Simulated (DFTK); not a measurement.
Here is a DFTK 0.8.2 calculation.

File run.jl:

```julia
using DFTK
using PseudoPotentialData
using Unitful, UnitfulAtomic
using LinearAlgebra, Printf
include("save.jl")
disable_threading()

# lattice vectors are the columns
lattice = austrip(1u"Å") * [    3.80620475            0.0            0.0;
                      0.0     3.80620475            0.0;
                      0.0            0.0     3.80620475]
symbols   = [:W, :O, :O, :O]
positions = [[0.0, 0.0, 0.0],
             [0.5, 0.0, 0.0],
             [0.0, 0.5, 0.0],
             [0.0, 0.0, 0.5]]
pseudopotentials = PseudoFamily("dojo.nc.sr.pbesol.v0_4_1.standard.upf")
elements = Dict(s => ElementPsp(s, pseudopotentials) for s in unique(symbols))
atoms    = [elements[s] for s in symbols]

build_model(lattice, positions; symmetries=true) =
    model_DFT(lattice, atoms, positions;
              functionals=PBEsol(),
              temperature=austrip(0.05u"eV"),
              smearing=Smearing.FermiDirac(),
              symmetries)
Ecut  = 42.0  # hartree
kgrid = [7, 7, 7]
tol   = 1e-6
to_GPa = ustrip(uconvert(u"GPa", 1u"hartree/bohr^3"))

model = build_model(lattice, positions)
basis = PlaneWaveBasis(model; Ecut, kgrid)
display(basis)
scfres = self_consistent_field(basis;
                               tol,
                               nbandsalg=AdaptiveBands(model; n_bands_converge=21))
display(scfres.energies)
@printf "Fermi level: %.6f eV\n" ustrip(auconvert(u"eV", something(scfres.εF, NaN)))
forces = compute_forces_cart(scfres)
println("Forces (eV/Å)")
for (s, f) in zip(symbols, forces)
    @printf "%-3s %12.6f %12.6f %12.6f\n" s ustrip.(auconvert.(u"eV/Å", f))...
end
stress = compute_stresses_cart(scfres)
println("Stress (GPa)")
display(round.(stress * to_GPa; digits=4))
println("Levels at the first k-point (eV): ", round.(ustrip.(auconvert.(u"eV", scfres.eigenvalues[1][1:scfres.n_bands_converge])); digits=4))
save_scf!(scfres; forces, stress)
```

Potentials or basis: dojo.nc.sr.pbesol.v0_4_1.standard.upf (PBEsol).

The run is started by

```sh
$ julia --threads=1 run.jl  # save.jl only writes the numbers to a file and isn't shown; printed stress counts tension as positive; times include loading and compiling
```

Problem. Predict the pressure.

Solution. -2.2 GPa.

Problem. Predict the band gap on the k mesh.

Solution. 0.66 eV, indirect (least direct gap 1.64 eV).

Caveat: spin-orbit coupling is left out, which moves the levels of the heavy elements; an odd mesh through Γ misses points on the zone boundary, where band edges often lie.

The PBEsol single point behind this (4 atoms in its input) took 96 s of wall time on one thread of AMD EPYC 9R45 (Zen 5). The host was shared with other jobs, which can slow a run.
